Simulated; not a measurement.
Take a crystal in which I has been replaced by Cl on all its sites, with the cell rescaled by a rough guess (in some cases also distorted within its space group) and nothing relaxed:

```cif
data_structure
_symmetry_space_group_name_H-M 'P 1'
_symmetry_Int_Tables_number 1
_cell_length_a 5.1827
_cell_length_b 7.9626
_cell_length_c 5.0824
_cell_angle_alpha 90.000
_cell_angle_beta 90.000
_cell_angle_gamma 90.000
_cell_volume 209.74
loop_
_atom_site_label
_atom_site_type_symbol
_atom_site_fract_x
_atom_site_fract_y
_atom_site_fract_z
_atom_site_occupancy
Cs1 Cs 0.00000 0.00000 0.22978 1
Cs2 Cs 0.50000 0.50000 0.77022 1
Cl1 Cl 0.00000 0.50000 0.32559 1
Cl2 Cl 0.50000 0.00000 0.67441 1
```

These are results of DFT PBE, scalar-relativistic, plane waves, PAW, not measurements.

Plane waves to 420 eV, a k mesh through Γ of 6×4×6 on the computed 4-atom cell and Gaussian smearing (0.02 eV); no spin polarisation.

Task: What pressure does the cell carry?

Result: The pressure is -1.0 GPa (positive in compression), so the cell would contract.

Task: Is it a metal on this mesh?

Result: No: the gap is 4.33 eV, the least direct gap 4.33 eV.

Task: What is its energy against the elements in their standard states?

Result: -1.948 eV/atom at this unrelaxed geometry, with the elements in the same functional.

Spin-orbit coupling is left out, which matters for the bands of heavy elements.

This rock-salt form isn't the usual stable structure of the compound.

Time and hardware: 3 timed runs behind this needed 4.6 to 18 s of wall time each, on one thread (processor not recorded). Among them: PBE single point, 18 s. Launch command of the longest: `dft run input.yaml --threads 1 --pin off --max-ram 1331MiB --backend cpu --events-out ev --progress --plain --runs-dir out`. The program was a development build.
